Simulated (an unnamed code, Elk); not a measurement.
# Rh by two all-electron programs

```xyz
1
Lattice="0.0000 1.9016 1.9016 1.9016 0.0000 1.9016 1.9016 1.9016 0.0000" Properties=species:S:1:pos:R:3 pbc="T T T"
Rh    0.0000    0.0000    0.0000
```

The cell comes from COD entry 9008482, which wasn't checked; take it as a given geometry.

All numbers are computed: DFT, PBE, all-electron LAPW, scalar-relativistic (unnamed code); DFT, PBE, all-electron APW+lo, Dirac cores, scalar-relativistic bands (Elk 11.2.3 with local patches).

For LAPW: a Γ-centred 16×16×16 k mesh, Fermi–Dirac smearing of 0.08 eV, basis error target 1 meV/atom, no spin polarisation. Elk uses a Γ-centred 15×15×15 k mesh, Fermi–Dirac smearing of 0.0544 eV, R·Kmax = 8 on the mean sphere radius, lmax = 10.

Levels are in eV from the Fermi level of each run, named by the unnamed code's filling and matched by band index.

| quantity | unnamed code | Elk | difference |
| --- | --- | --- | --- |
| third level below zero at U (0.625, 0.250, 0.625) | -4.758 | -4.788 | -0.030 |
| highest filled level at U (0.625, 0.250, 0.625) | -0.684 | -0.711 | -0.027 |
| lowest empty level at U (0.625, 0.250, 0.625) | 0.384 | 0.360 | -0.024 |
| third level below zero at L (0.500, 0.500, 0.500) | -6.113 | -6.145 | -0.032 |
| highest filled level at L (0.500, 0.500, 0.500) | -3.149 | -3.180 | -0.031 |
| lowest empty level at L (0.500, 0.500, 0.500) | 0.580 | 0.551 | -0.029 |
| third empty level at L (0.500, 0.500, 0.500) | 0.731 | 0.699 | -0.032 |
| third level below zero at K (0.375, 0.375, 0.750) | -4.758 | -4.788 | -0.030 |
| highest filled level at K (0.375, 0.375, 0.750) | -0.684 | -0.711 | -0.027 |
| lowest empty level at K (0.375, 0.375, 0.750) | 0.384 | 0.360 | -0.024 |

(1) How closely do the listed levels (all under 8 eV) agree, and where least?

Answers

(1) On average within 28 meV; the largest difference is 32 meV, for the third level below zero at L (0.500, 0.500, 0.500). Mesh, smearing or basis can differ between the runs, so the differences give a measure of numerical error and don't rank the programs.

Wall-clock times: unnamed code, 13 s on one thread (processor not recorded). Some hosts were shared with other jobs. The unnamed code was a development build.
